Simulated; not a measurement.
# InSe (R3m): settings compared

Aim: see how the results for InSe move with the level of theory and the settings. Levels: PBE, RPBE+D3(BJ). Tasks: single point, relaxation of cell and atoms.

All numbers are computed with an electronic-structure code; they aren't measurements. Logs are shortened: lines on timing, memory, paths and dates and some standing lists are left out, and cuts for length are marked.

**What was measured.**

From “The Interaction of Hydrogen with the van der Waals Crystal γ-InSe”, 2020, pmc:7321205, for a bulk crystal of InSe at 300 K: band gap 1.25 eV.

How close the calculation comes is told below.

## 1. Starting point

The structure is trigonal, space group R3m (No. 160). The conventional cell has a = 4.000 Å, b = 4.000 Å, c = 25.320 Å, α = 90.00°, β = 90.00°, γ = 120.00°. In (site symmetry 3m) is surrounded by 3 Se at 2.63 Å and 1 In at 2.82 Å. In (site symmetry 3m) is surrounded by 3 Se at 2.64 Å and 1 In at 2.82 Å. Se (site symmetry 3m) is surrounded by 3 In at 2.63 Å. Around Se (site symmetry 3m) lie 3 In at 2.64 Å.

## 2. Single point, PBE

input.yaml

```yaml
crystal:
  lattice:
    - [2.0, 1.1547005384, 8.44]
    - [-2.0, 1.1547005384, 8.44]
    - [0.0, -2.3094010768, 8.44]
  atoms:
    - { symbol: In, position: [0.8886, 0.8886, 0.8886] }
    - { symbol: In, position: [0.0, 0.0, 0.0] }
    - { symbol: Se, position: [0.1719, 0.1719, 0.1719] }
    - { symbol: Se, position: [0.3835, 0.3835, 0.3835] }
hamiltonian:
  xc: pbe
  pseudopotentials: { kind: paw }
kpoints:
  mp_grid: { grid: [8, 8, 8] }
scf:
  occupations: { method: gaussian, width: 0.015 }
output:
  forces: true
  stress: true
  eigenvalues: true
```

Potentials or basis: built-in PAW.

Run with:

```console
$ dft run input.yaml --threads 2 --pin off --max-ram 5632MiB --backend cpu --events-out ev --progress --plain --runs-dir out
```

Standard output:

```text
Warning: RAYON_NUM_THREADS=2 ignored (pool sized by the plan → 2); use --threads N
basis.fft_grid_basis auto: the FFT boxes are laid along the combinations [[1, 0, -1], [0, 1, -1], [0, 0, 1]] of the cell's own vectors, 4.000, 4.000 and 8.750 Å long. The dense box has 27×27×60 points. Along the cell's own vectors, as sized, it would have 60×60×60, 4.94 times as many. Of the 6 symmetry operations that the crystal satisfies within crystal.symmetry.tolerance (time reversal apart; of a slab, those that keep its plane) the dense box along the cell's own vectors carries 6, and the one as laid loses 4 of those. basis.fft_grid_basis: typed keeps the cell's own vectors: state it where this run's energies or levels are differenced outside the engine with another run's, or held beside a run that keeps those vectors.
Engine: dft, x86_64-unknown-linux-gnu
Pseudopotentials: kind: paw
Pseudopotential: In, paw, valence charge 13, recommended cutoff 420 eV (normal), In.paw
Pseudopotential: Se, paw, valence charge 16, recommended cutoff 420 eV (normal), Se.paw
Functional definition: PBE
  parameter kappa = 0.804
  parameter beta = 0.06672455060314922
  exchange = pbe_x(kappa = kappa, mu = beta*pi^2/3)
  correlation = pbe_c(beta = beta)
Crystal: 4 atoms, lattice volume = 116.948 Å³
Basis set: ecut = 420 eV, 2309 PW (Γ), FFT grids on a1−a3, a2−a3, a3, exchange–correlation on 54×54×120 points (8 copies of the dense FFT grid, shifted against one another)
Bands: 35, of which v1, the nominal top of the filled ones, is band 29 counted from 1 (28 counted from 0)
Symmetry: 6 space group operations
Space group: R3m (ITA 160), of the structure as read, at distance tolerance 4.9e-5 Å
k-points: 65 of 512 (time reversal used)
Non-local potential: In, projectors of the file, l = 0: 2, l = 1: 2, l = 2: 2, l = 3: 2
Non-local potential: Se, projectors of the file, l = 0: 2, l = 1: 2, l = 2: 3, l = 3: 1
PAW form: soft (Blöchl's): semilocal exchange-correlation on the pseudo side does not see the compensation charge
PAW one-centre angular grid: In, 590 points (default); XC on 64 Gauss nodes
PAW one-centre angular grid: Se, 590 points (default); XC on 64 Gauss nodes
Initial density: superposition of atomic densities (neutral atoms: chi_scale 0, normalization atom), corrected by the library's trained network
Initial wavefunctions: pseudopotential atomic-orbital guess
Functional: x = pbe(κ = 0.804, μ = 0.2195149727645171), c = pbe(β = 0.06672455060314922)
SCF iter   1: F=—  HF=-22135.870664 eV  |F-HF|=—  |Δ(HF+E_count)|=         —  Δρ=1.72e-3  dr2=1.06e-2  ethr=1.77e-3  ⟨swp⟩=6.9  Hψ=9489  notcnv=0
preconditioner: auto → Resta (q_TF=auto, 2.427 Å⁻¹)  ε∞=3.3  [insulator: Δε(μ)=0.436 eV  Ē_g=13.996 eV  σ=0.015 eV  W_gap=1.00  n_scr=30 (ndim 8)  ℏωp=21.2 eV  f_vac=0.086  D(μ)=0.00/eV (n_scr^D=0)  ε∞_Penn≈3.3]
SCF iter   2: F=—  HF=-22135.866602 eV  |F-HF|=—  |Δ(HF+E_count)|=   4.06e-3  Δρ=7.76e-4  dr2=6.06e-4  ethr=1.84e-5  ⟨swp⟩=2.8  Hψ=4375  notcnv=0  defer=76
SCF iter   3: F=—  HF=-22135.866628 eV  |F-HF|=—  |Δ(HF+E_count)|=   2.55e-5  Δρ=3.81e-4  dr2=1.59e-4  ethr=1.05e-6  ⟨swp⟩=2.0  Hψ=3350  notcnv=0  defer=11
automatic band count: iteration 3 solves 34 bands in place of 35: the levels show a gap, and the empty bands left out lie too high to hold charge; the band table lists the bands solved (type scf.n_extra_bands for more)
SCF iter   4: F=—  HF=-22135.866721 eV  |F-HF|=—  |Δ(HF+E_count)|=   9.33e-5  Δρ=1.10e-4  dr2=1.69e-5  ethr=2.74e-7  ⟨swp⟩=2.2  Hψ=2897  notcnv=0  defer=11
SCF iter   5: F=—  HF=-22135.866724 eV  |F-HF|=—  |Δ(HF+E_count)|=   2.22e-6  Δρ=2.69e-5  dr2=1.73e-6  ethr=2.91e-8  ⟨swp⟩=2.0  Hψ=4084  notcnv=0  defer=11
SCF iter   6: F=—  HF=-22135.866725 eV  |F-HF|=—  |Δ(HF+E_count)|=   1.22e-6  Δρ=8.76e-6  dr2=1.25e-7  ethr=2.98e-9  ⟨swp⟩=2.0  Hψ=4084  notcnv=0  defer=11
SCF iter   7: F=-22135.866725 eV  HF=-22135.866725 eV  |F-HF|=5.57e-9  |Δ(HF+E_count)|=   1.99e-7  Δρ=2.11e-6  dr2=5.81e-9  ethr=1.72e-10  ⟨swp⟩=5.4  Hψ=7785  notcnv=0
SCF 1 converged in 7 iterations: F = -22135.866725 eV  dr2 = 5.81e-9
SCF converged after 7 iterations
Free energy (F): -22135.866725 eV
Harris-Foulkes:  -22135.866725 eV  (|F-HF|=5.57e-9)
Internal energy: -22135.866725 eV  (E = F + TS)
E sigma→0 (E₀):  -22135.866725 eV
Fermi energy:    7.500397 eV
--- Per-component energies (eV) ---
  E_band       = -912.716117
  E_kinetic    = 723.453276
  E_local      = -7917.558812  (includes V_loc(G=0)·N_el)
  E_nonlocal   = -457.102093
  E_hartree    = 3651.301599
  E_xc         = -639.046420
  E_vxc        = -394.939768  (∫ρ·V_xc dr)
  E_paw        = -12132.709303  (= ΣΔE_a)
  E_vpaw       = -169.173020  (= ΣTr[D̂ρ^β])
  E_aug_tail   = -0.001156  (compensation charges beyond the density's cutoff)
  E_ewald      = -5364.203816
  E_smearing   = -0.000000  (= −TS)
  E_closure    = -0.000000  (closes the sum)
  Σ components = -22135.866725   (vs F -22135.866725, Δ=0.00e0)
--- Forces (eV/Å), atoms counted from 1 ---
  atom   1  In     0.00000000    -0.00000000     0.36503965
  atom   2  In     0.00000000     0.00000000    -0.34950398
  atom   3  Se     0.00000000     0.00000000    -0.25774563
  atom   4  Se     0.00000000    -0.00000000     0.24220310
  max |Σ_I F_I| component: 6.85e-6 eV/Å
--- Stress (GPa, compression-positive) ---
        3.147728       0.000000       0.000000
        0.000000       3.147728      -0.000000
       -0.000000      -0.000000       1.952734
  P = ⅓ Tr σ = 2.7494 GPa (27.494 kbar)
--- Band table (eV; the first three rows and the last of 65) ---
  k-point 0: bands = ["-40.1872", "-40.1872", "-40.1790", "-40.1790", "-40.1580", "-40.1580", "-40.1513", "-40.1513", "-40.1471", "-40.1409", "-7.4962", "-7.3268", "-7.3268", "-7.2545", "-7.2545", "-7.2315", "-7.2315", "-7.0646", "-7.0646", "-7.0617", "-6.2777", "-5.8781", "0.9893", "3.8415", "5.7711", "5.9754", "5.9754", "6.0684", "6.0684", "8.9779", "9.3883", "11.6843", "11.6843", "12.4647"]
  k-point 1: bands = ["-40.1872", "-40.1872", "-40.1790", "-40.1790", "-40.1580", "-40.1580", "-40.1513", "-40.1513", "-40.1470", "-40.1409", "-7.5024", "-7.3822", "-7.3231", "-7.3221", "-7.2432", "-7.2357", "-7.2246", "-7.0993", "-7.0659", "-7.0035", "-6.1010", "-5.7311", "1.1018", "3.5703", "4.9890", "5.5897", "5.7789", "5.9031", "6.1730", "9.3195", "10.0693", "10.9857", "11.8361", "12.1210"]
  k-point 2: bands = ["-40.1872", "-40.1871", "-40.1790", "-40.1789", "-40.1580", "-40.1580", "-40.1514", "-40.1513", "-40.1470", "-40.1408", "-7.5602", "-7.4431", "-7.4302", "-7.3185", "-7.2458", "-7.2161", "-7.2032", "-7.1163", "-7.0688", "-6.9523", "-5.6824", "-5.3741", "1.2978", "2.7979", "3.8057", "5.2390", "5.3869", "5.5232", "6.2778", "9.3111", "9.4837", "11.3338", "11.5275", "12.0502"]
  k-point 64: bands = ["-40.1872", "-40.1872", "-40.1790", "-40.1790", "-40.1580", "-40.1580", "-40.1513", "-40.1513", "-40.1471", "-40.1409", "-7.4959", "-7.3270", "-7.3270", "-7.2544", "-7.2544", "-7.2315", "-7.2315", "-7.0706", "-7.0645", "-7.0645", "-6.1355", "-6.0273", "1.3378", "2.9477", "5.9076", "5.9076", "6.1426", "6.1426", "7.2794", "7.7214", "9.4493", "11.6020", "11.6020", "12.9028"]
```

Wall time 19 s (2 threads of Intel Xeon at 2.50GHz (Skylake/Cascade Lake), shared host); peak memory 0.51 GiB.

What came out:

```
Free energy            : -22135.8667 eV
Pressure               : 2.7 GPa
Largest force          : 0.365 eV/Å
Band gap on the k mesh : 0.44 eV, direct
```

Forces in eV/Å, atoms in the order of the input:
```
In   0.000  0.000  0.365
In   0.000  0.000 -0.350
Se   0.000  0.000 -0.258
Se   0.000  0.000  0.242
```

Levels at points of the mesh, in eV from the valence-band top:
```tsv
k point	band 25	band 26	band 27	band 28	band 29	band 30	band 31	band 32	band 33	band 34
(0.00, 0.00, 0.00)	-1.51	-1.30	-1.30	-1.21	-1.21	1.70	2.11	4.40	4.40	5.19
(0.00, 0.00, -0.50)	-3.46	-2.38	-2.34	-2.24	-1.67	1.22	1.97	3.64	3.99	4.81
(0.00, -0.50, -0.50)	-3.22	-2.65	-2.50	-2.05	-1.50	1.19	1.98	3.30	3.62	4.41
(-0.50, -0.50, -0.50)	-1.37	-1.37	-1.14	-1.14	0.00	0.44	2.17	4.32	4.32	5.62
```

Caveat: spin-orbit coupling is left out, which moves the levels of the heavy elements.

## 3. Relaxation of cell and atoms, RPBE+D3(BJ)

input.yaml, as its differences from that of step 2:

```diff
@@ -11,4 +11,5 @@
 hamiltonian:
-  xc: pbe
+  xc: rpbe
   pseudopotentials: { kind: paw }
+  dispersion: d3bj
 kpoints:
@@ -16,3 +17,3 @@
 scf:
-  occupations: { method: gaussian, width: 0.015 }
+  occupations: { method: fermi_dirac, width: 0.05 }
 output:
@@ -20,2 +21,5 @@
   stress: true
-  eigenvalues: true
+relax:
+  f_tol: 0.01
+  max_steps: 40
+  cell: { stress_tol: 0.05 }
```

Potentials or basis: built-in PAW.

Run with:

```console
$ dft run input.yaml --threads 2 --pin off --max-ram 5632MiB --backend cpu --events-out ev --progress --plain --runs-dir out
```

Wall time 1.9 min (2 threads of Intel Xeon at 2.50GHz (Skylake/Cascade Lake), shared host); peak memory 0.53 GiB.

Results (log left out):

```yaml
Free_energy: -22170.7300 eV
Relaxed_volume: 23.65 Å³/atom
Relaxed_cell: a = 8.106 Å, b = 8.106 Å, c = 8.106 Å, α = 26.67°, β = 26.67°, γ = 26.67°
Space_group_after_relaxing_to_0.05_Å: R3m (No. 160)
Energy_gained_by_relaxing: 114.3 meV/atom
Ionic_steps: 7
Pressure_after_relaxing: 0.0 GPa
Largest_force_after_relaxing: 0.005 eV/Å
Band_gap_on_the_k_mesh: 0.71 eV
```

Forces on the atoms (eV/Å):
```
In   0.000  0.000 -0.003
In   0.000  0.000  0.005
Se   0.000  0.000  0.000
Se   0.000  0.000 -0.002
```

Step by step:
| step | energy change (eV) | largest force (eV/Å) | volume (Å³) |
| --- | --- | --- | --- |
| 1 | 0.0000 | 0.3892 | 116.95 |
| 2 | -0.2464 | 1.5000 | 101.96 |
| 3 | -0.4518 | 0.2368 | 93.50 |
| 4 | -0.4603 | 0.1067 | 93.94 |
| 5 | -0.4617 | 0.0261 | 94.55 |
| 6 | -0.4618 | 0.0045 | 94.61 |
| 7 | -0.4574 | 0.0047 | 94.61 |

Final structure:
```xyz
4
Lattice="1.8696 1.0794 7.8134 -1.8696 1.0794 7.8134 0.0000 -2.1588 7.8134" Properties=species:S:1:pos:R:3 pbc="T T T"
In    0.0000    0.0000   20.7826
In    0.0000    0.0000    0.0433
Se    0.0000    0.0000    3.7511
Se    0.0000    0.0000    9.2705
```

Caveat: the volume moved by over 15 %; the plane-wave basis is chosen anew once the cell has moved, so the energies of steps on either side of that aren't comparable; spin-orbit coupling is left out, which moves the levels of the heavy elements; the volume moved by -19 % from the deposited cell, more than functionals usually miss; the PAW data sets come from PBE, with cores solved anew for the run's functional, which leaves a small shift of forces and pressure.

## 4. Against experiment

Step 2. A measured gap of InSe is 1.25 eV (300 K; “The Interaction of Hydrogen with the van der Waals Crystal γ-InSe”, 2020, pmc:7321205); the calculated 0.44 eV misses it by -0.81 eV. Spin-orbit coupling on In, Se is left out. The value is that of PBE on a finite k mesh, which can miss the band edges, without temperature or zero-point motion. Semilocal functionals fall short of measured gaps as a rule.
